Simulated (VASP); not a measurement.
A run of VASP 6.6.1:

Contents of INCAR:

```
PREC = Accurate
ENCUT = 520
EDIFF = 1E-7
ISMEAR = 0
SIGMA = 0.15
LREAL = False
LASPH = True
NELM = 100
ALGO = Fast
ISIF = 2
LWAVE = False
LCHARG = False
GGA = PS
NBANDS = 18
```

The input KPOINTS:

```
regular mesh
0
Gamma
  24 24 14
```

POSCAR

```
CuNi
1.0
    2.4715642062      0.0000000000      0.0000000000
   -1.2357821031      2.1404373897      0.0000000000
    0.0000000000      0.0000000000      4.0999737000
Cu Ni
1 1
Direct
    0.0000000000      0.0000000000      0.5000000000
    0.6666666667      0.3333333333      0.0000000000
```

Potentials or basis: VASP PAW PBE potentials, release 64 (Cu, Ni).

The run is started by

```sh
$ cat potpaw_PBE.64/Cu/POTCAR potpaw_PBE.64/Ni/POTCAR > POTCAR
$ mpirun -np 1 vasp_std > vasp.out
```

Hardware: 1 thread of Intel(R) Xeon(R) Platinum 8488C (Sapphire Rapids) (shared host).

Problem. Estimate the wall time of this run.

Solution. Run time: 2.8 min on 1 thread of Intel(R) Xeon(R) Platinum 8488C (Sapphire Rapids) (shared host), peak memory 0.3 GiB. Counts: scf iterations 16, k points 488.
